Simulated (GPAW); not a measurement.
## PbO (Litharge) in GPAW: convergence with response cutoff (eV)

Input of the first run (response cutoff (eV) 10); the others differ in this setting and in those tied to it:

run.py

```python
import numpy as np
from ase.dft.bandgap import bandgap
from ase.io import read, write
from gpaw import GPAW, PW
from gpaw.response.df import DielectricFunction

atoms = read('PbO.cif')

calc = GPAW(mode=PW(600),
            xc='LDA',
            kpts={'size': (6, 6, 5), 'gamma': True},
            occupations={'name': 'fermi-dirac', 'width': 0.001},
            nbands=33,
            convergence={'density': 1e-06},
            maxiter=150,
            txt='gpaw.txt')
atoms.calc = calc
energy = atoms.get_potential_energy()
calc.write('gs.gpw')
write('result.traj', atoms)
print(f'Energy: {energy:.6f} eV')
print('Fermi level:', round(calc.get_fermi_level(), 4), 'eV')
print(f'Gap: {bandgap(calc)[0]:.4f} eV, direct: {bandgap(calc, direct=True)[0]:.4f} eV')

for size in [(4, 4, 3)]:
    name = 'x'.join(str(n) for n in size)
    dense = calc.fixed_density(kpts={'size': size, 'gamma': True},
                               nbands=74, convergence={'bands': 68, 'eigenstates': 1e-7},
                               update_fermi_level=True, txt=f'dense-{name}.txt')
    dense.write(f'{name}.gpw', mode='all')
    df = DielectricFunction(f'{name}.gpw', frequencies=np.array([0.0]), hilbert=False, eta=0.001,
                            ecut=10, nbands=68, intraband=False, txt=f'df-{name}.txt')
    for xc in ['RPA']:
        for direction in ['x', 'y', 'z', [0, 1, 1], [1, 0, 1], [1, 1, 0]]:
            e0, e = df.get_macroscopic_dielectric_constant(xc=xc, direction=direction)
            print(f'{name} {xc} {direction}: {e0:.4f} without, {e:.4f} with local fields')
```

Contents of PbO.cif:

```cif
data_PbO
_cell_length_a 3.99000000
_cell_length_b 3.99000000
_cell_length_c 5.01000000
_cell_angle_alpha 90.00000000
_cell_angle_beta 90.00000000
_cell_angle_gamma 90.00000000
_space_group_name_H-M_alt 'P1'
_space_group_name_Hall 'P 1'
_space_group_IT_number 1
loop_
_space_group_symop_operation_xyz
'x,y,z'
loop_
_atom_site_label
_atom_site_type_symbol
_atom_site_symmetry_multiplicity
_atom_site_Wyckoff_symbol
_atom_site_fract_x
_atom_site_fract_y
_atom_site_fract_z
_atom_site_occupancy
Pb1 Pb 1 a 0.5000000000 0.0000000000 0.7600000000 1
Pb2 Pb 1 a 0.0000000000 0.5000000000 0.2400000000 1
O1 O 1 a 0.5000000000 0.5000000000 0.0000000000 1
O2 O 1 a 0.0000000000 0.0000000000 0.0000000000 1
```

Potentials or basis: the program's PAW data sets (release 1.2.1) made for this functional, pw.

The run is started by

```console
$ OMP_NUM_THREADS=1 python run.py
```

Hardware: 1 thread of Arm Neoverse V1, with other jobs on the host.

| response cutoff (eV) | dielectric constant | SCF cycles | CPU time (s) | peak memory (GiB) |
| --- | --- | --- | --- | --- |
| 10 | 7.371 | 13 | 160 | 0.41 |
| 20 | 6.948 | 13 | 160 | 0.41 |
| 30 | 6.781 | 13 | 170 | 0.41 |
| 50 | 6.752 | 13 | 160 | 0.42 |
| 80 | 6.714 | 13 | 160 | 0.42 |
| 120 | 6.636 | 13 | 160 | 0.43 |
| 160 | 6.604 | 13 | 160 | 0.44 |

Against the tightest run, the dielectric constant stays within 0.05 from 120 on. The tightest run that finished is the yardstick and may itself not be fully converged.

Caveat, for the tightest run too: the k mesh is coarse; the long-wavelength limit can be off by a per cent or two; spin-orbit coupling is left out, which as a rule narrows the gap of such compounds by several tenths of an eV; an odd mesh through Γ misses points on the zone boundary, where band edges often lie.
